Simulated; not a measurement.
The computed numbers are results of PBE with spin–orbit coupling (two-component spinors) in a plane-wave PAW code at 420 eV, Γ-centred 10×10×10 mesh, 0.05 eV Gaussian smearing; PAW files: the program's generated set soft_2.

The calculation on CrXSe2, where X is one element, gave:

```json
{
  "Space group": "R3m (No. 160)",
  "Conventional cell": "a = 3.755 Å, b = 3.755 Å, c = 21.070 Å, α = 90.00°, β = 90.00°, γ = 120.00°",
  "Volume": "21.44 Å³/atom",
  "Band gap": "0.22 eV",
  "Smallest direct gap": "0.70 eV",
  "Magnetic state": "ferromagnetic (the only order tried)",
  "Site spin moments": "Cr 2.71 μB",
  "Spin moment of the cell": "3.00 μB",
  "Formation energy from the elements (0 K, uncorrected)": "-0.36 eV/atom"
}
```

Spin axis [001].

Sites: Cr on 3a, X on 3a, Se on 3a, Se on 3a.

Which element is X?
A. Cd
B. Rh
C. Pd
D. Ag

D. X is Ag, so the compound is CrAgSe2.

The chain of runs began from a cell as deposited in COD, expanded in volume.

Site moments are of spin, integrated over Gaussian weights of 0.5 Å, which gives about a tenth less on f atoms than spheres do. Only parallel moments were tried, so the real magnetic order may be another. The relaxed cell is 4 % larger in volume than the cell of this structure in the Crystallography Open Database (20.66 Å³/atom, 1973).

The run behind this (4 atoms in its input, 3 SCF iterations) took 7.6 min on 4 threads of AMD EPYC 7R43 (Zen 3), with a peak memory of 5 GiB. Launch command: `dft run input.yaml --threads 4 --pin off --max-ram 7168MiB --backend cpu --events-out ev --progress --plain --runs-dir out`. The host was shared with other jobs. The program was a development build.
